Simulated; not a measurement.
Crystal: LaP.

```
CELL_PARAMETERS angstrom
0.00000 3.01250 3.01250
3.01250 0.00000 3.01250
3.01250 3.01250 0.00000
ATOMIC_POSITIONS crystal
La 0.00000 0.00000 0.00000
P 0.50000 0.50000 0.50000
```

- Program: an electronic-structure code
- Task: relaxation of cell and atoms
- Functional: RPBE
- Dispersion: D3(BJ)
- Potentials or basis: built-in PAW
- Cutoff: 420 eV (not typed: the program's choice for these potentials)
- k mesh: 8 × 8 × 8
- Occupations: fermi-dirac, width 0.05 eV
- Spin: no spin polarisation

At the start: volume 27.34 Å³/atom.

Where does the relaxation end?

It ends after 6 steps and the volume is 21.75 Å³/atom (-20.4 %); space group Fm-3m (No. 225, to 0.05 Å).

Step by step:
| step | energy change (eV) | largest force (eV/Å) | volume (Å³) |
| --- | --- | --- | --- |
| 1 | 0.0000 | 0.0000 | 54.68 |
| 2 | -0.6444 | 0.0000 | 47.07 |
| 3 | -0.7216 | 0.0000 | 42.02 |
| 4 | -0.7408 | 0.0000 | 43.63 |
| 5 | -0.7409 | 0.0000 | 43.51 |
| 6 | -0.7402 | 0.0000 | 43.51 |

Final structure:
```yaml
crystal:
  lattice:
    - [0.00000, 2.79158, 2.79158]
    - [2.79158, 0.00000, 2.79158]
    - [2.79158, 2.79158, 0.00000]
  atoms:
    - { symbol: La, position: [0.00000, 0.00000, 0.00000] }
    - { symbol: P, position: [0.50000, 0.50000, 0.50000] }
```

Caveat: the volume moved by over 15 %; the plane-wave basis is chosen anew once the cell has moved, so the energies of steps on either side of that aren't comparable; the volume moved by -20 % from the deposited cell, more than functionals usually miss; the PAW data sets come from PBE, with cores solved anew for the run's functional, which leaves a small shift of forces and pressure.

Cost: the RPBE+D3(BJ) cell relaxation behind this (2 atoms in its input) took 2.3 s (wall time) on 2 threads of Intel Xeon 6975P-C (Granite Rapids), with a peak memory of 0.38 GiB. Command: `dft run input.yaml --threads 2 --pin off --max-ram 5632MiB --backend cpu --events-out ev --progress --plain --runs-dir out`. The host was shared, and the program was a development build.
